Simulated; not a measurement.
# NbPd3 (I4/mmm): convergence with wavefunction cutoff

Aim: find how far wavefunction cutoff must go before the results for NbPd3 settle, at PBEsol. This setting moves, with any that are tied to it; all else stays.

All numbers are computed with an electronic-structure code; they aren't measurements. Logs are shortened: lines on timing, memory, paths and dates and some standing lists are left out, and cuts for length are marked.

## Step 1: Starting point

It takes space group I4/mmm (No. 139, tetragonal). Conventional cell: a = 3.870 Å, b = 3.870 Å, c = 7.960 Å, α = 90.00°, β = 90.00°, γ = 90.00°. Pd (site symmetry 4/mmm) is surrounded by 4 Nb at 2.74 Å and 8 Pd at 2.78 Å. Around Pd (site symmetry -4m2) lie 8 Pd at 2.74 to 2.78 Å and 4 Nb at 2.78 Å. Around Nb (site symmetry 4/mmm) lie 12 Pd at 2.74 to 2.78 Å.

## Step 2: With wavefunction cutoff 200 eV

Contents of input.yaml:

```yaml
crystal:
  lattice:
    - [-1.935, 1.935, 3.98]
    - [1.935, -1.935, 3.98]
    - [1.935, 1.935, -3.98]
  atoms:
    - { symbol: Pd, position: [0.5, 0.5, 0.0] }
    - { symbol: Pd, position: [0.25, 0.75, 0.5] }
    - { symbol: Pd, position: [0.75, 0.25, 0.5] }
    - { symbol: Nb, position: [0.0, 0.0, 0.0] }
hamiltonian:
  xc: pbesol
  pseudopotentials: { kind: paw }
kpoints:
  mp_grid: { grid: [8, 8, 8] }
scf:
  occupations: { method: methfessel_paxton, width: 0.05 }
output:
  forces: true
  stress: true
  eigenvalues: true
basis:
  ecutwfc: "200 eV"
```

Potentials or basis: built-in PAW.

Started as:

```bash
> dft run input.yaml --threads 2 --pin off --max-ram 5632MiB --backend cpu --events-out ev --progress --plain --runs-dir out
```

Standard output:

```text
Warning: basis.ecutwfc = 200 eV is below the records' recommended 420 eV, and the density's cutoff is lower with it unless basis.ecutrho_ratio is high enough to keep the records' density cutoff: compare with a run at a higher cutoff
Warning: RAYON_NUM_THREADS=2 ignored (pool sized by the plan → 2); use --threads N
Engine: dft, aarch64-unknown-linux-gnu
Pseudopotentials: kind: paw
Pseudopotential: Pd, paw, valence charge 18, recommended cutoff 420 eV (normal), Pd.paw
Pseudopotential: Nb, paw, valence charge 13, recommended cutoff 420 eV (normal), Nb.paw
Functional definition: PBEsol
  exchange = pbesol_x
  correlation = pbesol_c
Crystal: 4 atoms, lattice volume = 59.608 Å³
Basis set: ecut = 200 eV, 397 PW (Γ), exchange–correlation on 48×48×48 points (8 copies of the dense FFT grid, shifted against one another)
Bands: 41, of which v1, the nominal top of the filled ones, is band 34 counted from 1 (33 counted from 0)
Symmetry: 16 space group operations
Space group: I4/mmm (ITA 139), of the structure as read, at distance tolerance 3.9e-5 Å
k-points: 59 of 512
Non-local potential: Pd, projectors of the file, l = 0: 2, l = 1: 2, l = 2: 2, l = 3: 1
Non-local potential: Nb, projectors of the file, l = 0: 3, l = 1: 2, l = 2: 2, l = 3: 1
PAW form: soft (Blöchl's): semilocal exchange-correlation on the pseudo side does not see the compensation charge
PAW frozen core: Pd, regenerated for the run's functional, and the local potential with it (the file was generated under x = pbe(κ = 0.804, μ = 0.2195149727645171), c = pbe(β = 0.06672455060314922))
PAW frozen core: Nb, regenerated for the run's functional, and the local potential with it (the file was generated under x = pbe(κ = 0.804, μ = 0.2195149727645171), c = pbe(β = 0.06672455060314922))
PAW one-centre angular grid: Pd, 590 points (default); XC on 64 Gauss nodes
PAW one-centre angular grid: Nb, 590 points (default); XC on 64 Gauss nodes
Initial density: superposition of atomic densities (neutral atoms: chi_scale 0, normalization atom), corrected by the library's trained network
Initial wavefunctions: pseudopotential atomic-orbital guess
Functional: x = pbesol(κ = 0.804, μ = 0.12345679012345678), c = pbesol(β = 0.046)
SCF iter   1: F=—  HF=-25182.435984 eV  |F-HF|=—  |Δ(HF+E_count)|=         —  Δρ=1.76e-1  dr2=1.17e1  ethr=1.77e-3  ⟨swp⟩=4.8  Hψ=7917  notcnv=0
preconditioner: auto → Kerker (q_TF=auto, 2.782 Å⁻¹)  [metal: Δε(μ)=0.021 eV  Ē_g=6.626 eV  σ=0.050 eV  W_gap=0.34  n_scr=14 (ndim 8)  ℏωp=28.5 eV  f_vac=0.000  D(μ)=2.25/eV (n_scr^D=14)]
SCF iter   2: F=—  HF=-25178.892760 eV  |F-HF|=—  |Δ(HF+E_count)|=    3.54e0  S|Δr|=    0.00e0  Δρ=7.72e-2  dr2=1.81e0  ethr=1.77e-3  ⟨swp⟩=2.0  Hψ=5208  notcnv=0  defer=102
preconditioner: auto → none  [insulator: Δε(μ)=0.046 eV  Ē_g=6.704 eV  σ=0.050 eV  W_gap=0.55  n_scr=14 (ndim 8)  ℏωp=28.5 eV  f_vac=0.000  D(μ)=0.75/eV (n_scr^D=0)  ε∞_Penn≈19.0]
SCF iter   3: F=—  HF=-25178.241404 eV  |F-HF|=—  |Δ(HF+E_count)|=   6.51e-1  S|Δr|=    0.00e0  Δρ=6.83e-3  dr2=1.12e-2  ethr=1.77e-3  ⟨swp⟩=2.0  Hψ=4802  notcnv=0  defer=99
SCF iter   4: F=—  HF=-25178.245068 eV  |F-HF|=—  |Δ(HF+E_count)|=   3.66e-3  S|Δr|=    0.00e0  Δρ=9.11e-4  dr2=6.04e-4  ethr=1.67e-5  ⟨swp⟩=1.4  Hψ=2951  notcnv=0  defer=96
SCF iter   5: F=—  HF=-25178.244884 eV  |F-HF|=—  |Δ(HF+E_count)|=   1.84e-4  S|Δr|=    0.00e0  Δρ=1.80e-4  dr2=2.41e-5  ethr=9.02e-7  ⟨swp⟩=2.0  Hψ=3328  notcnv=0  defer=96
SCF iter   6: F=—  HF=-25178.244907 eV  |F-HF|=—  |Δ(HF+E_count)|=   2.35e-5  S|Δr|=    0.00e0  Δρ=6.72e-5  dr2=4.14e-6  ethr=3.59e-8  ⟨swp⟩=1.0  Hψ=2323  notcnv=0  defer=96
SCF iter   7: F=-25178.244907 eV  HF=-25178.244907 eV  |F-HF|=2.72e-8  |Δ(HF+E_count)|=   4.21e-7  S|Δr|=    0.00e0  Δρ=7.76e-6  dr2=3.43e-8  ethr=1.49e-10  ⟨swp⟩=7.7  Hψ=9174  notcnv=0
SCF 1 converged in 7 iterations: F = -25178.244907 eV  dr2 = 3.43e-8
SCF converged after 7 iterations
Stability not checked: this state was not tested for a lower state beside it, because cold or Methfessel-Paxton smearing, or corrected tetrahedra, fill the levels in a way that the test cannot read (fill_not_monotonic; see scf.lower_state_search)
Free energy (F): -25178.244907 eV
Harris-Foulkes:  -25178.244907 eV  (|F-HF|=2.72e-8)
Internal energy: -25178.244950 eV  (E = F + TS)
E sigma→0 (E₀):  -25178.244917 eV
Entropy (-TS):   0.000043 eV (0.011 meV/atom)
Fermi energy:    20.808656 eV
--- Per-component energies (eV) ---
  E_band       = -493.148007
  E_kinetic    = 2042.059487
  E_local      = -5922.200574  (includes V_loc(G=0)·N_el)
  E_nonlocal   = 663.610657
  E_hartree    = 2337.833235
  E_xc         = -702.666943
  E_vxc        = -879.069780  (∫ρ·V_xc dr)
  E_paw        = -14035.589469  (= ΣΔE_a)
  E_vpaw       = -1073.251942  (= ΣTr[D̂ρ^β])
  E_aug_tail   = 0.043406  (compensation charges beyond the density's cutoff)
  E_ewald      = -9562.431029
  E_core_change = 1.096281  (= ΣΔE_core)
  E_smearing   = 0.000043  (= −TS)
  E_closure    = 0.000000  (closes the sum)
  Σ components = -25178.244907   (vs F -25178.244907, Δ=0.00e0)
--- Forces (eV/Å), atoms counted from 1 ---
  atom   1  Pd     0.00000000     0.00000000     0.00000000
  atom   2  Pd    -0.00000000     0.00000000     0.00000000
  atom   3  Pd    -0.00000000     0.00000000     0.00000000
  atom   4  Nb     0.00000000     0.00000000     0.00000000
  max |Σ_I F_I| component: 5.55e-17 eV/Å
--- Stress (GPa, compression-positive) ---
       -2.820390       0.000000       0.000000
        0.000000      -2.820390       0.000000
        0.000000      -0.000000       1.271467
  P = ⅓ Tr σ = -1.4564 GPa (-14.564 kbar)
--- Band table (eV; the first three rows and the last of 59) ---
  k-point 0: bands = ["-66.6244", "-66.5843", "-66.5696", "-35.8181", "-31.6756", "-31.6527", "-31.6527", "-31.5093", "-31.5093", "-31.2485", "-31.2082", "-31.1496", "-31.1496", "-11.4799", "-11.4799", "-11.4582", "13.1434", "14.7199", "15.4834", "15.5428", "15.6080", "16.6853", "16.6853", "16.7331", "16.7331", "17.4072", "17.7687", "17.7687", "18.6362", "18.7306", "19.1070", "19.7201", "21.4989", "21.8230", "21.9775", "21.9775", "23.3427", "23.7207", "29.4026", "29.4026", "29.8293"]
  k-point 1: bands = ["-66.6232", "-66.5849", "-66.5710", "-35.8188", "-31.6651", "-31.6396", "-31.5469", "-31.4941", "-31.4405", "-31.2634", "-31.2495", "-31.1956", "-31.1904", "-11.4953", "-11.4796", "-11.4547", "13.5623", "14.8973", "15.5099", "15.8510", "15.9077", "16.2926", "16.5168", "16.9100", "17.0501", "17.3795", "17.6503", "17.8520", "18.5886", "18.7402", "18.9378", "19.6681", "20.7182", "21.3782", "21.4883", "21.9250", "22.6835", "25.3259", "28.4943", "28.5405", "28.8466"]
  k-point 2: bands = ["-66.6120", "-66.5930", "-66.5742", "-35.8191", "-31.6566", "-31.6147", "-31.5512", "-31.5148", "-31.3189", "-31.3153", "-31.2219", "-31.1589", "-31.0620", "-11.4916", "-11.4816", "-11.4498", "14.6476", "15.5334", "15.7625", "15.8965", "16.1247", "16.6003", "16.6644", "17.3038", "17.6552", "17.7005", "17.7800", "17.8281", "17.9700", "18.5096", "18.6351", "19.5830", "19.7300", "20.7983", "21.1846", "21.7606", "22.1485", "25.8158", "26.4226", "28.0960", "28.5983"]
  k-point 58: bands = ["-66.6078", "-66.5760", "-66.5704", "-35.8231", "-31.5991", "-31.5991", "-31.3115", "-31.1142", "-31.1142", "-31.0723", "-30.9657", "-30.9322", "-30.9322", "-11.3752", "-11.3752", "-11.3636", "14.5791", "14.7939", "15.4358", "15.5844", "15.6610", "15.6610", "16.6144", "16.6388", "18.3090", "18.6619", "18.6619", "19.0095", "19.3687", "19.3687", "19.5555", "19.8178", "20.1291", "22.4067", "22.7723", "22.8957", "22.8957", "23.4494", "24.2534", "24.2534", "32.3115"]
```

It took 1.8 s on 2 threads of Arm Neoverse V1, shared host; peak memory 0.33 GiB.

Results:

| Quantity | Value |
| --- | --- |
| Free energy | -25178.2449 eV |
| Pressure | -1.5 GPa |
| Band gap on the k mesh | none (metal or under the smearing width) |

## Step 3: With wavefunction cutoff 250 eV

Edit input.yaml of step 2 so:

```diff
@@ -22,2 +22,2 @@
 basis:
-  ecutwfc: "200 eV"
+  ecutwfc: "250 eV"
```

Potentials or basis: built-in PAW.

Started as:

```bash
> dft run input.yaml --threads 2 --pin off --max-ram 5632MiB --backend cpu --events-out ev --progress --plain --runs-dir out
```

Run time: 2.1 s. Hardware: 2 threads of Arm Neoverse V1, shared host; peak memory 0.34 GiB.

What came out:

```
Free energy            : -25211.4589 eV
Pressure               : 6.9 GPa
Band gap on the k mesh : none (metal or under the smearing width)
```

## Step 4: With wavefunction cutoff 300 eV

Edit input.yaml of step 3 so:

```diff
@@ -22,2 +22,2 @@
 basis:
-  ecutwfc: "250 eV"
+  ecutwfc: "300 eV"
```

Started as:

```bash
> dft run input.yaml --threads 2 --pin off --max-ram 5632MiB --backend cpu --events-out ev --progress --plain --runs-dir out
```

Run time: 2.3 s. Hardware: 2 threads of Arm Neoverse V1, shared host; peak memory 0.36 GiB.

What came out:

```yaml
Free_energy: -25216.6542 eV
Pressure: 0.5 GPa
Band_gap_on_the_k_mesh: none (metal or under the smearing width)
```

## Step 5: With wavefunction cutoff 350 eV

Edit input.yaml of step 4 so:

```diff
@@ -22,2 +22,2 @@
 basis:
-  ecutwfc: "300 eV"
+  ecutwfc: "350 eV"
```

Started as:

```bash
> dft run input.yaml --threads 2 --pin off --max-ram 5632MiB --backend cpu --events-out ev --progress --plain --runs-dir out
```

Run time: 2.9 s. Hardware: 2 threads of Arm Neoverse V1, shared host; peak memory 0.37 GiB.

Results:

| Item | Value |
| --- | --- |
| Free energy | -25217.2409 eV |
| Pressure | 0.9 GPa |
| Band gap on the k mesh | none (metal or under the smearing width) |

## Step 6: With wavefunction cutoff 400 eV

Edit input.yaml of step 5 so:

```diff
@@ -22,2 +22,2 @@
 basis:
-  ecutwfc: "350 eV"
+  ecutwfc: "400 eV"
```

Potentials or basis: built-in PAW.

Started as:

```bash
> dft run input.yaml --threads 2 --pin off --max-ram 5632MiB --backend cpu --events-out ev --progress --plain --runs-dir out
```

It took 3.6 s on 2 threads of Arm Neoverse V1, shared host; peak memory 0.39 GiB.

Results (log left out):

| Quantity | Value |
| --- | --- |
| Free energy | -25217.2792 eV |
| Pressure | 1.0 GPa |
| Band gap on the k mesh | none (metal or under the smearing width) |

## Step 7: With wavefunction cutoff 450 eV

Edit input.yaml of step 6 so:

```diff
@@ -22,2 +22,2 @@
 basis:
-  ecutwfc: "400 eV"
+  ecutwfc: "450 eV"
```

Started as:

```bash
> dft run input.yaml --threads 2 --pin off --max-ram 5632MiB --backend cpu --events-out ev --progress --plain --runs-dir out
```

It took 4.1 s on 2 threads of Arm Neoverse V1, shared host; peak memory 0.41 GiB.

It converged, with:

```yaml
Free_energy: -25217.2826 eV
Pressure: 1.0 GPa
Band_gap_on_the_k_mesh: none (metal or under the smearing width)
```

## Step 8: With wavefunction cutoff 500 eV

Edit input.yaml of step 7 so:

```diff
@@ -22,2 +22,2 @@
 basis:
-  ecutwfc: "450 eV"
+  ecutwfc: "500 eV"
```

Started as:

```bash
> dft run input.yaml --threads 2 --pin off --max-ram 5632MiB --backend cpu --events-out ev --progress --plain --runs-dir out
```

Run time: 5.2 s. Hardware: 2 threads of Arm Neoverse V1, shared host; peak memory 0.43 GiB.

It converged, with:

| Quantity | Value |
| --- | --- |
| Free energy | -25217.2856 eV |
| Pressure | 1.0 GPa |
| Band gap on the k mesh | none (metal or under the smearing width) |

## Step 9: With wavefunction cutoff 600 eV

Edit input.yaml of step 8 so:

```diff
@@ -22,2 +22,2 @@
 basis:
-  ecutwfc: "500 eV"
+  ecutwfc: "600 eV"
```

Potentials or basis: built-in PAW.

Started as:

```bash
> dft run input.yaml --threads 2 --pin off --max-ram 5632MiB --backend cpu --events-out ev --progress --plain --runs-dir out
```

Wall time 5.8 s (2 threads of Arm Neoverse V1, shared host); peak memory 0.48 GiB.

It converged, with:

```
Free energy            : -25217.2868 eV
Pressure               : 1.0 GPa
Band gap on the k mesh : none (metal or under the smearing width)
```

## Step 10: With wavefunction cutoff 800 eV

Edit input.yaml of step 9 so:

```diff
@@ -22,2 +22,2 @@
 basis:
-  ecutwfc: "600 eV"
+  ecutwfc: "800 eV"
```

Started as:

```bash
> dft run input.yaml --threads 2 --pin off --max-ram 5632MiB --backend cpu --events-out ev --progress --plain --runs-dir out
```

It took 7.7 s on 2 threads of Arm Neoverse V1, shared host; peak memory 0.58 GiB.

It converged, with:

```yaml
Free_energy: -25217.2883 eV
Pressure: 1.0 GPa
Band_gap_on_the_k_mesh: none (metal or under the smearing width)
```

## Step 11: Result

| wavefunction cutoff | energy less the tightest run, at zero smearing (meV/atom) | pressure (GPa) | SCF cycles | CPU time (s) | peak memory (GiB) |
| --- | --- | --- | --- | --- | --- |
| 200 eV | 9760.85 | -1.46 | 7 | 3.4 | 0.33 |
| 250 eV | 1457.34 | 6.93 | 7 | 4 | 0.34 |
| 300 eV | 158.52 | 0.48 | 6 | 4.5 | 0.36 |
| 350 eV | 11.87 | 0.94 | 6 | 5.7 | 0.37 |
| 400 eV | 2.28 | 1.02 | 6 | 7.1 | 0.39 |
| 450 eV | 1.43 | 1.01 | 6 | 8.1 | 0.41 |
| 500 eV | 0.69 | 0.99 | 6 | 10 | 0.43 |
| 600 eV | 0.39 | 0.98 | 6 | 12 | 0.48 |
| 800 eV | 0.00 | 0.98 | 6 | 15 | 0.58 |

Against the tightest run, the energy stays within 1 meV/atom from 500 eV on; the pressure stays within 0.1 GPa from 350 eV on. The tightest run that finished is the yardstick and may itself not be fully converged.

Caveats: the PAW data sets come from PBE, with cores solved anew for the run's functional, which leaves a small shift of forces and pressure.
